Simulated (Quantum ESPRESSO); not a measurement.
Write the native input for Quantum ESPRESSO 7.5 that does the following.

```yaml
Task: single point
Functional: PBEsol
Potentials_or_basis: GBRV 1.5 PBEsol
Cutoff: 612 eV
Density_cutoff: 4898 eV
k_mesh: 8 × 8 × 5
Occupations: fermi-dirac, width 0.05 eV
Spin: no spin polarisation
Mixing_beta: 0.5
Most_SCF_iterations: 120
SCF_threshold: 6e-10 Ry
```

The system is TePtSe.

```
Pt Te Se
1.0
     3.90767    0.00000    0.00000
    -1.95383    3.38414    0.00000
     0.00000    0.00000    5.34241
Pt Te Se
1 1 1
Direct
  0.33333 0.66667 0.99249
  0.00000 0.00000 0.25261
  0.66667 0.33333 0.75490
```

The cell comes from a database or a generator and needn't be the stable form of this composition.

One way to write it, as run:

pw.in

```
&CONTROL
  calculation = 'scf'
  prefix = 'pwscf'
  outdir = './tmp'
  pseudo_dir = './pseudo'
  tprnfor = .true.
  tstress = .true.
  disk_io = 'low'
/
&SYSTEM
  ibrav = 0
  celldm(1) = 8
  nat = 3
  ntyp = 3
  ecutwfc = 45
  ecutrho = 360
  nbnd = 21
  occupations = 'smearing'
  smearing = 'fd'
  degauss = 0.00367493
/
&ELECTRONS
  conv_thr = 6d-10
  electron_maxstep = 120
  mixing_beta = 0.5
/
ATOMIC_SPECIES
Pt   195.0840 pt_pbesol_v1.4.uspp.F.UPF
Te   127.6000 te_pbesol_v1.uspp.F.UPF
Se    78.9710 se_pbesol_v1.uspp.F.UPF
CELL_PARAMETERS alat
  0.9230526482168   0.0000000000000   0.0000000000000
 -0.4615263241084   0.7993870423920   0.0000000000000
  0.0000000000000   0.0000000000000   1.2619625264294
ATOMIC_POSITIONS crystal
Pt     0.3333333333    0.6666666667    0.9924856600
Te     0.0000000000    0.0000000000    0.2526146700
Se     0.6666666667    0.3333333333    0.7548986700
K_POINTS automatic
8 8 5 0 0 0
```

pp_density.in

```
&INPUTPP
  prefix = 'pwscf'
  outdir = './tmp'
  filplot = 'density.dat'
  plot_num = 0
/
&PLOT
  nfile = 1
  filepp(1) = 'density.dat'
  iflag = 3
  output_format = 6
  fileout = 'density.cube'
/
```

pp_potential.in

```
&INPUTPP
  prefix = 'pwscf'
  outdir = './tmp'
  filplot = 'potential.dat'
  plot_num = 11
/
&PLOT
  nfile = 1
  filepp(1) = 'potential.dat'
  iflag = 3
  output_format = 6
  fileout = 'potential.cube'
/
```

Potentials or basis: GBRV 1.5 PBEsol.

The run is started by

```bash
$ OMP_NUM_THREADS=1 mpirun -n 2 pw.x -nk 2 -in pw.in > pw.out
$ OMP_NUM_THREADS=1 mpirun -n 1 pp.x -in pp_density.in > pp_density.out
$ OMP_NUM_THREADS=1 mpirun -n 1 pp.x -in pp_potential.in > pp_potential.out
```

It gave:

| Property | Result |
| --- | --- |
| Pressure | -1.9 GPa |
| Largest force | 0.335 eV/Å |
| Band gap on the k mesh | none (metal or under the smearing width) |

Run time: 26 s on 2 MPI ranks on Intel(R) Xeon(R) 6975P-C (Granite Rapids) (shared host), peak memory 0.36 GiB a rank.
